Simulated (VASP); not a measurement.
# MnN (F-43m) in VASP: single point with PBE

Aim: the single point of MnN with PBE.

Everything below comes from runs of VASP 6.6.1. Logs are shortened: lines on timing, memory, paths and dates and some standing lists are left out, and cuts for length are marked.

## Step 1: The crystal as given

The structure is cubic, space group F-43m (No. 216). The conventional cell has a = 4.231 Å, b = 4.231 Å, c = 4.231 Å, α = 90.00°, β = 90.00°, γ = 90.00°. Around Mn (site symmetry -43m) lie 4 N at 1.83 Å. Around N (site symmetry -43m) lie 4 Mn at 1.83 Å.

Measurements of this composition are mostly on another form, of space group No. 139.

## Step 2: Single point, PBE, collinear spin, ferromagnetic start

INCAR reads:

```
PREC = Accurate ; ENCUT = 520
EDIFF = 1E-6 ; ISMEAR = -1
SIGMA = 0.05 ; LREAL = F
LASPH = T ; NELM = 100
ALGO = Fast ; ISIF = 2
LWAVE = F ; LCHARG = T
ISPIN = 2 ; MAGMOM = 4 0
LORBIT = 11 ; LMAXMIX = 4
GGA = PE ; LELF = T
LVHAR = T
```

KPOINTS reads:

```
Automatic mesh
0
Gamma
  8 8 8
```

POSCAR reads:

```
MnN
1.0
    0.0000000000      2.1154690100      2.1154690100
    2.1154690100      0.0000000000      2.1154690100
    2.1154690100      2.1154690100      0.0000000000
Mn N
1 1
Direct
    0.0000000000      0.0000000000      0.0000000000
    0.7500000000      0.7500000000      0.7500000000
```

Potentials or basis: VASP PAW PBE potentials, release 64 (Mn_pv, N).

Started as:

```sh
$ cat potpaw_PBE.64/Mn_pv/POTCAR potpaw_PBE.64/N/POTCAR > POTCAR
$ mpirun -np 1 vasp_std > vasp.out
```

OUTCAR:

```text
PREC = Accurate
   ENCUT = 520
   EDIFF = 1E-6
   ISMEAR = -1
   LREAL = F
   LASPH = T
   NELM = 100
   ISIF = 2
   ISPIN = 2
   LORBIT = 11
   GGA = PE

 ion  position               nearest neighbor table
   1  0.000  0.000  0.000-   2 1.83   2 1.83   2 1.83   2 1.83
   2  0.750  0.750  0.750-   1 1.83   1 1.83   1 1.83   1 1.83

  LATTYP: Found a face centered cubic cell.
 ALAT       =     4.2309380200

  Lattice vectors:

 A1 = (   0.0000000000,   2.1154690100,   2.1154690100)
 A2 = (   2.1154690100,   0.0000000000,   2.1154690100)
 A3 = (   2.1154690100,   2.1154690100,   0.0000000000)

Analysis of symmetry for initial positions (statically):
=====================================================================
 Subroutine PRICEL returns:
 Original cell was already a primitive cell.

 Routine SETGRP: Setting up the symmetry group for a
 face centered cubic supercell.

 Subroutine GETGRP returns: Found 24 space group operations
 (whereof 24 operations were pure point group operations)
 out of a pool of 48 trial point group operations.

The static configuration has the point symmetry T_d .

Analysis of symmetry for dynamics (positions and initial velocities):
=====================================================================
 Subroutine PRICEL returns:
 Original cell was already a primitive cell.

 Routine SETGRP: Setting up the symmetry group for a
 face centered cubic supercell.

 Subroutine GETGRP returns: Found 24 space group operations
 (whereof 24 operations were pure point group operations)
 out of a pool of 48 trial point group operations.

The dynamic configuration has the point symmetry T_d .

Analysis of structural, dynamic, and magnetic symmetry:
=====================================================================
 Subroutine PRICEL returns:
 Original cell was already a primitive cell.

 Routine SETGRP: Setting up the symmetry group for a
 face centered cubic supercell.

 Subroutine GETGRP returns: Found 24 space group operations
 (whereof 24 operations were pure point group operations)
 out of a pool of 48 trial point group operations.

The overall configuration has the point symmetry T_d .

 Subroutine INISYM returns: Found 24 space group operations
 (whereof 24 operations are pure point group operations),
 and found     1 'primitive' translations

----------------------------------------------------------------------------------------

                                     Primitive cell

  volume of cell :      18.9343

  direct lattice vectors                    reciprocal lattice vectors
     0.000000000  2.115469010  2.115469010    -0.236354207  0.236354207  0.236354207
     2.115469010  0.000000000  2.115469010     0.236354207 -0.236354207  0.236354207
[... 139 lines left out ...]
 fundamental gap:      0.0951101529
 Fermi energy:         8.6280930058

 spin component 1

 k-point     1 :       0.0000    0.0000    0.0000
  band No.  band energies     occupation
      1     -40.3109      1.00000
      2     -40.3108      1.00000
      3     -40.3108      1.00000
      4      -8.6149      1.00000
      5       2.5629      1.00000
      6       2.5629      1.00000
      7       2.5629      1.00000
      8       7.1928      1.00000
      9       7.1929      1.00000
     10      12.1386      0.00000
     11      12.9224      0.00000
     12      12.9224      0.00000
     13      12.9224      0.00000
     14      24.8429      0.00000
[... 403 lines left out ...]
      4      -6.8132      1.00000
      5       1.9264      1.00000
      6       2.8806      1.00000
      7       3.5620      1.00000
      8       6.9690      1.00000
      9       7.5377      1.00000
     10       8.2459      0.99952
     11      10.2263      0.00000
     12      10.8314      0.00000
     13      18.2914      0.00000
     14      19.2806      0.00000
     15      23.5252      0.00000

 [... further k-points ...]

 spin component 2

 k-point     1 :       0.0000    0.0000    0.0000
  band No.  band energies     occupation
      1     -39.2910      1.00000
      2     -39.2910      1.00000
      3     -39.2910      1.00000
      4      -8.6087      1.00000
      5       2.8123      1.00000
      6       2.8123      1.00000
      7       2.8123      1.00000
      8       8.4076      0.98800
      9       8.4076      0.98799
     10      12.1918      0.00000
     11      13.3272      0.00000
     12      13.3272      0.00000
     13      13.3272      0.00000
     14      25.1164      0.00000
[... 403 lines left out ...]
      4      -6.8113      1.00000
      5       2.0723      1.00000
      6       3.0932      1.00000
      7       3.7937      1.00000
      8       7.6695      1.00000
      9       8.5069      0.91858
     10       9.1202      0.00005
     11      10.8832      0.00000
     12      11.4718      0.00000
     13      18.4823      0.00000
     14      19.4139      0.00000
     15      23.7762      0.00000

 [... further k-points ...]

------------------------ aborting loop because EDIFF is reached ----------------------------------------

  FORCE on cell =-STRESS in cart. coord.  units (eV):
  Direction    XX          YY          ZZ          XY          YZ          ZX
  --------------------------------------------------------------------------------------
  -------------------------------------------------------------------------------------
  Total        1.2361652      1.2361652      1.2361652      0.0000000      0.0000000      0.0000000
  in kB      104.6013076    104.6013076    104.6013076      0.0000000      0.0000000      0.0000000
  external PRESSURE =     104.6013076 kB  Pullay stress =       0.0000000 kB

 VOLUME and BASIS-vectors are now :
 -----------------------------------------------------------------------------
  energy-cutoff  :      520.00
  volume of cell :       18.93
      direct lattice vectors                 reciprocal lattice vectors
     0.000000000  2.115469010  2.115469010    -0.236354207  0.236354207  0.236354207
     2.115469010  0.000000000  2.115469010     0.236354207 -0.236354207  0.236354207
     2.115469010  2.115469010  0.000000000     0.236354207  0.236354207 -0.236354207

 POSITION                                       TOTAL-FORCE (eV/Angst)
 -----------------------------------------------------------------------------------
      0.00000      0.00000      0.00000        -0.000000     -0.000000      0.000000
      3.17320      3.17320      3.17320         0.000000      0.000000     -0.000000
 -----------------------------------------------------------------------------------
    total drift:                                0.000006      0.000006      0.000006

  FREE ENERGIE OF THE ION-ELECTRON SYSTEM (eV)
  ---------------------------------------------------
  free  energy   TOTEN  =       -17.9173609741 eV

  energy  without entropy=      -17.8948318842  energy(sigma->0) =      -17.90609643

 total charge

# of ion       s       p       d       tot
------------------------------------------
    1        0.389   6.434   5.328  12.151
    2        1.269   2.496   0.000   3.765
--------------------------------------------------
tot          1.658   8.930   5.328  15.916

 magnetization (x)

# of ion       s       p       d       tot
------------------------------------------
    1        0.015   0.005   0.929   0.949
    2       -0.002  -0.034   0.000  -0.036
--------------------------------------------------
tot          0.013  -0.030   0.929   0.912
```

OSZICAR:

```text
N       E                     dE             d eps       ncg     rms          rms(c)
DAV:   1     0.145226314595E+03    0.14523E+03   -0.10833E+04  1740   0.150E+03
DAV:   2    -0.155431821775E+02   -0.16077E+03   -0.15239E+03  1915   0.385E+02
DAV:   3    -0.218920456241E+02   -0.63489E+01   -0.63115E+01  1887   0.846E+01
DAV:   4    -0.219441475795E+02   -0.52102E-01   -0.52096E-01  2230   0.825E+00
DAV:   5    -0.219447750167E+02   -0.62744E-03   -0.62743E-03  1859   0.841E-01    0.300E+01
RMM:   6    -0.202402911078E+02    0.17045E+01   -0.16860E+01  2009   0.419E+01    0.166E+01
RMM:   7    -0.181027843059E+02    0.21375E+01   -0.39746E+00  1880   0.212E+01    0.858E+00
RMM:   8    -0.179144933284E+02    0.18829E+00   -0.17766E-01  1970   0.436E+00    0.281E+00
RMM:   9    -0.179135237704E+02    0.96956E-03   -0.17739E-02  2032   0.144E+00    0.129E+00
RMM:  10    -0.179163128676E+02   -0.27891E-02   -0.46924E-03  2050   0.846E-01    0.257E-01
RMM:  11    -0.179166637287E+02   -0.35086E-03   -0.11543E-03  2065   0.430E-01    0.207E-01
RMM:  12    -0.179168177815E+02   -0.15405E-03   -0.26461E-04  2026   0.208E-01    0.149E-01
RMM:  13    -0.179171135852E+02   -0.29580E-03   -0.50501E-04  2127   0.220E-01    0.102E-01
RMM:  14    -0.179172249704E+02   -0.11139E-03   -0.70097E-05  2025   0.861E-02    0.971E-02
RMM:  15    -0.179172194665E+02    0.55038E-05   -0.95634E-06  1982   0.387E-02    0.959E-02
RMM:  16    -0.179173618875E+02   -0.14242E-03   -0.40709E-05  2504   0.635E-02    0.147E-01
RMM:  17    -0.179173609741E+02    0.91348E-06   -0.15237E-06  1316   0.167E-02
   1 F= -.17917361E+02 E0= -.17906096E+02  d E =-.225291E-01  mag=     0.9698
```

Wall time 14 s (1 thread of Intel Xeon Platinum 8488C (Sapphire Rapids), shared host); peak memory 0.15 GiB.

What came out:

```
Free energy                                           : -17.9174 eV
Pressure                                              : 10.5 GPa
Band gap on the k mesh                                : none (metal or under the smearing width)
Net moment                                            : 0.93 μB per cell
Site moments                                          : Mn +0.95; N -0.04 μB
Valence electrons inside the program's atomic spheres : Mn 12.15; N 3.77
```

Caveat: the moment fell far below its start of 4 μB, so a state of higher moment may lie lower in energy; a cell with one magnetic atom can't hold antiferromagnetic order, which such compounds often take.
